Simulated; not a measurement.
Write a Python script for the program through its Python package that makes a surface slab of YTe, space group Fm-3m. Use: r2SCAN, PAW, cutoff 550 eV, 5×5×1 k-points, Methfessel-Paxton smearing of 0.1 eV.

`yte.vasp`
```text
YTe
1.0
   0.00000000    3.04000000    3.04000000
   3.04000000    0.00000000    3.04000000
   3.04000000    3.04000000    0.00000000
Y Te
1 1
Direct
   0.50000000    0.50000000    0.50000000
   0.00000000    0.00000000    0.00000000
```

`slab_yte.py`:
```python
"""Cutting and solving a surface of YTe."""

import dft as az
from ase.build import surface
from ase.io import read
import numpy as np

params = {
    "cutoff_ev": 550,
}

atoms = read("yte.vasp", format="vasp")
# Miller indices count the vectors of the cell as typed
slab = surface(atoms, (0, 1, 0), 3, vacuum=7.0)
slab.pbc = True

print(slab.get_chemical_formula(), "area {:.3f} A^2, cell height {:.2f} A".format(np.linalg.norm(np.cross(slab.cell[0], slab.cell[1])), slab.cell[2, 2]))


def prepared(structure):
    return (
        az.Crystal.from_ase(structure).calculation()
        .functional(az.Functional.R2SCAN)
        .basis(params["cutoff_ev"])
        .occupations(az.OccupationsMethod.METHFESSEL_PAXTON)
    )


setup = prepared(slab).kpoints(5, 5, 1).electric_field(axis=3, dipole_correction=True).potential().forces()
result = setup.run()
rep = result.report

print(f"slab free energy {rep['free_energy_ev']:.4f} eV, Fermi level {rep['fermi_energy_ev']:.3f} eV")
for key, value in rep["work_function"].items():
    if isinstance(value, float):
        print(f"{key:34s} {value:12.5f}")

print("z (A) and force along z (eV/A)")
for site, force in sorted(zip(result.lattice.sites, rep["forces_ev_ang"]), key=lambda pair: pair[0].position_ang[2]):
    print(f"{site.symbol:3s} {site.position_ang[2]:8.3f} {force[2]:9.4f}")
```

```console
$ python slab_yte.py
Te3Y3 area 16.007 A^2, cell height 22.78 A
RunWarning: efield: at this solve's end the planar-averaged density reaches 4.94e-5 e/Å³ inside the ramp window [0.9061, 0.0939] (bound 1e-5 e/Å³); the window's nearer edge stands 4.86 Å from this solve's nearest atom along the axis. Its work functions, free energy, forces, stress, dipole, levels and responses can be off, and this figure does not tell by how much. A short vacuum, a low `basis.ecutwfc` or `basis.ecutrho_ratio` and negative occupations (`scf.occupations.method`) can put density there. See the manual's quickstart, § The vacuum guard
RunWarning: The output density's exchange-correlation potential varies sharply where the density is thin. Do not read a vacuum level from v_tot or v_xc, or from such a field of the output density. On a cell that repeats whose density bears no net charge and no dipole along the vacuum's axis use v_es (v_loc + v_h of the components); under efield.dipole_correction with no amplitude use v_es + v_field, which holds any external_charges[].barrier, or the levels of the report's work_function block, [...]
slab free energy -32570.8588 eV, Fermi level 3.112 eV
ramp_position                           0.95000
ramp_width                              0.10000
amplitude_v_ang                         0.00000
dipole_field_v_ang                      0.08115
dipole_moment_e_ang                     0.16350
phi_plus_ev                             3.69157
phi_minus_ev                            5.54052
vacuum_level_plus_ev                    6.80390
vacuum_level_minus_ev                   8.65285
flatness_plus_ev_ang                    0.00522
flatness_minus_ev_ang                   0.00017
ramp_density_extremum_e_ang3            0.00005
ramp_density_minimum_e_ang3            -0.00000
ramp_density_bound_e_ang3               0.00001
ramp_density_effective_e_ang3           0.00005
plane_spacing_ang                       0.12653
z (A) and force along z (eV/A)
Te     7.000    0.6913
Y      8.755   -1.7592
Te    10.510    0.4001
Y     12.265    0.5348
Te    14.021    0.2314
Y     15.776   -0.0982
```
(Warnings from the package without file and line, shortened.)

Notes:
- Absolute energies stand on the zero of these potentials, so only differences at equal settings mean something. A total without «per atom» is that of the whole cell that was run.
- No spin polarisation was allowed.
- The density doesn't vanish in the vacuum (a short gap or a low cutoff), which blurs the vacuum level.
- For a metal this k-point mesh is coarse: on a finer one energies can move by several to tens of meV an atom and pressures by half a GPa or more, differences at one mesh by less.
- An absolute Fermi energy rests on an arbitrary zero of the periodic potential and has no direct meaning.
- Of the deposited cell: the entry's cell lengths or inner coordinates differ somewhat from later room-temperature determinations.
- The structure is a deposited one; some such entries were measured under pressure or heat, so a shift against it needn't be the functional's error alone.
- The slab is thin and cut from the structure as given; a cut can leave two unlike or polar faces, and the surface energy is then their mean. Miller indices refer to the vectors of the cell as typed, and the lattice isn't relaxed for this functional, so relaxation and surface energy can hold strain.
- Timing: 34 s on 1 thread of Arm Neoverse V2, with other jobs on the host, peak memory 1.6 GiB.
